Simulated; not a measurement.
Calculated with an electronic-structure code: Cs2InAgCl6, relaxation

Launch command:

```bash
dft run input.yaml --threads 2 --pin off --max-ram 4096MiB --backend cpu --events-out ev --progress --plain --runs-dir out
```

Input:

```yaml
crystal:
  lattice:
    - [0.0, 5.23725785, 5.23725785]
    - [5.23725785, 0.0, 5.23725785]
    - [5.23725785, 5.23725785, 0.0]
  atoms:
    - { symbol: Cs, position: [0.25, 0.25, 0.25] }
    - { symbol: Cs, position: [0.75, 0.75, 0.75] }
    - { symbol: In, position: [0.0, 0.0, 0.0] }
    - { symbol: Ag, position: [0.5, 0.5, 0.5] }
    - { symbol: Cl, position: [0.76021, 0.23979, 0.23979] }
    - { symbol: Cl, position: [0.23979, 0.76021, 0.23979] }
    - { symbol: Cl, position: [0.23979, 0.76021, 0.76021] }
    - { symbol: Cl, position: [0.76021, 0.23979, 0.76021] }
    - { symbol: Cl, position: [0.23979, 0.23979, 0.76021] }
    - { symbol: Cl, position: [0.76021, 0.76021, 0.23979] }
kpoints:
  mp_grid: { grid: [4, 4, 4], shift: [0, 0, 0] }
magnetization:
  spin_polarized: true
scf:
  occupations: { method: fermi_dirac }
  lower_state_search: "off"
hamiltonian:
  pseudopotentials: { kind: paw }
  xc: pbe
basis:
  ecutwfc: 420
  fft_grid_basis: typed
relax:
  max_steps: 80
  cell: { p_target: 5.0 }
output:
  forces: true
  stress: true
  eigenvalues: true
  bader: true
  populations: true
  elf: true
  write_potential: true
  volumetric_format: npy
  dos:
    e_range: [-12, 8]
    de: 0.05
    projected: { site_lists: { Ag: [Ag], Cl: [Cl], Cs: [Cs], In: [In] } }
  write_density: true
checkpoint:
  read: saved_state
```

Origin of the cell: a database entry, scaled a little.

The smearing width isn't typed, so it takes its default of 0.1 eV.

The saved state is a converged single point of the same cell.

Steps («new basis» is an SCF on plane waves selected anew at the same cell):

| step | ΔH (meV/atom) | max force component (eV/Å) | P (GPa) | volume (Å³) | SCF iterations | step was |
| --- | --- | --- | --- | --- | --- | --- |
| 1 | 0.0 | 0.345 | 1.99 | 287.30 | 5 | accepted |
| 2 | -28.8 | 0.223 | 5.45 | 261.14 | 7 | accepted |
| 3 | -30.4 | 0.072 | 4.97 | 264.81 | 6 | accepted |
| 4 | -30.5 | 0.001 | 4.98 | 264.38 | 5 | accepted |
| 5 | -30.3 | 0.000 | 4.98 | 264.38 | 6 | new basis |

Step 1, with forces in eV/Å:

```xyz
10
Lattice="0.000 5.237 5.237 5.237 0.000 5.237 5.237 5.237 0.000" Properties=species:S:1:pos:R:3:forces:R:3 pbc="T T T" step=1
Cs    2.619    2.619    2.619    0.000    0.000    0.000
Cs    7.856    7.856    7.856    0.000    0.000    0.000
In    0.000    0.000    0.000    0.000    0.000    0.000
Ag    5.237    5.237    5.237    0.000    0.000    0.000
Cl    2.512    5.237    5.237    0.345    0.000    0.000
Cl    5.237    2.512    5.237    0.000    0.345    0.000
Cl    7.963    5.237    5.237   -0.345    0.000    0.000
Cl    5.237    7.963    5.237    0.000   -0.345    0.000
Cl    5.237    5.237    2.512    0.000    0.000    0.345
Cl    5.237    5.237    7.963    0.000    0.000   -0.345
```

Step 2, with forces in eV/Å:

```xyz
10
Lattice="0.000 5.073 5.073 5.073 0.000 5.073 5.073 5.073 0.000" Properties=species:S:1:pos:R:3:forces:R:3 pbc="T T T" step=2
Cs    2.537    2.537    2.537    0.000    0.000    0.000
Cs    7.610    7.610    7.610    0.000    0.000    0.000
In    0.000    0.000    0.000    0.000    0.000    0.000
Ag    5.073    5.073    5.073    0.000    0.000    0.000
Cl    2.509    5.073    5.073   -0.223    0.000    0.000
Cl    5.073    2.509    5.073    0.000   -0.223    0.000
Cl    7.637    5.073    5.073    0.223    0.000    0.000
Cl    5.073    7.637    5.073    0.000    0.223    0.000
Cl    5.073    5.073    2.509    0.000    0.000   -0.223
Cl    5.073    5.073    7.637    0.000    0.000    0.223
```

Step 3, with forces in eV/Å:

```xyz
10
Lattice="0.000 5.097 5.097 5.097 0.000 5.097 5.097 5.097 0.000" Properties=species:S:1:pos:R:3:forces:R:3 pbc="T T T" step=3
Cs    2.548    2.548    2.548    0.000    0.000    0.000
Cs    7.645    7.645    7.645    0.000    0.000    0.000
In    0.000    0.000    0.000    0.000    0.000    0.000
Ag    5.097    5.097    5.097    0.000    0.000    0.000
Cl    2.495    5.097    5.097    0.072    0.000    0.000
Cl    5.097    2.495    5.097    0.000    0.072    0.000
Cl    7.699    5.097    5.097   -0.072    0.000    0.000
Cl    5.097    7.699    5.097    0.000   -0.072    0.000
Cl    5.097    5.097    2.495    0.000    0.000    0.072
Cl    5.097    5.097    7.699    0.000    0.000   -0.072
```

Step 5, with forces in eV/Å:

```xyz
10
Lattice="0.000 5.094 5.094 5.094 0.000 5.094 5.094 5.094 0.000" Properties=species:S:1:pos:R:3:forces:R:3 pbc="T T T" step=5
Cs    2.547    2.547    2.547    0.000    0.000    0.000
Cs    7.641    7.641    7.641    0.000    0.000    0.000
In    0.000    0.000    0.000    0.000    0.000    0.000
Ag    5.094    5.094    5.094    0.000    0.000    0.000
Cl    2.500    5.094    5.094    0.000    0.000    0.000
Cl    5.094    2.500    5.094    0.000    0.000    0.000
Cl    7.688    5.094    5.094    0.000    0.000    0.000
Cl    5.094    7.688    5.094    0.000    0.000    0.000
Cl    5.094    5.094    2.500    0.000    0.000    0.000
Cl    5.094    5.094    7.688    0.000    0.000    0.000
```

| Item | Value |
| --- | --- |
| Enthalpy lowered by | 30.3 meV/atom |
| Volume change | -7.98 % |
| Final pressure | 4.98 GPa |
| Relaxation steps listed | 5 |
| Gap on the mesh | 0.88 eV |

Caveats: spin is on but no moment was typed; the relaxation held the start's symmetry, so the end may be a saddle point.

Time: 52 s on 2 threads of Arm Neoverse V2 (shared host), peak memory 0.75 GiB, from a saved density.
